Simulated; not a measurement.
## YN (Fm-3m), a sublattice moved along a line

Theory: DFT PBE, scalar-relativistic, plane waves, PAW. Cutoff 420 eV, Γ-centred 12×12×12 k-points, Gaussian smearing of 0.03 eV. No spin polarisation. Energies are free energies at this smearing, counted from the undisturbed cell; pressure is positive in compression.

The undisturbed cell (as given, not relaxed at this level; it stands at 2.9 GPa):

```
Y N
1.0
     0.00000    2.43850    2.43850
     2.43850    0.00000    2.43850
     2.43850    2.43850    0.00000
Y N
1 1
Direct
  0.00000 0.00000 0.00000
  0.50000 0.50000 0.50000
```

Every Y atom is moved by x along the Cartesian unit vector (0.707, -0.707, 0.000); the cell and all other atoms stay fixed.

(x (Å), ΔE (meV/cell)): (-0.1000, 9.0), (-0.0500, 1.9), (0.0000, 0.0), (0.0125, 0.1), (0.0250, 0.5), (0.0375, 1.1), (0.0625, 3.1), (0.0750, 4.7), (0.0875, 6.6)

By symmetry 0.1000 repeats -0.1000, -0.0750 repeats 0.0750, 0.0500 repeats -0.0500, -0.0250 repeats 0.0250 in energy, with the opposite slope along the path.

Cost: 9 of the runs behind this (PBE single point; inputs of 2 atoms) took 2.5 to 12 s of wall time each (median 9.4 s), on one thread of Arm Neoverse V1. The hosts were shared, so the times are rough. The program was a development build.
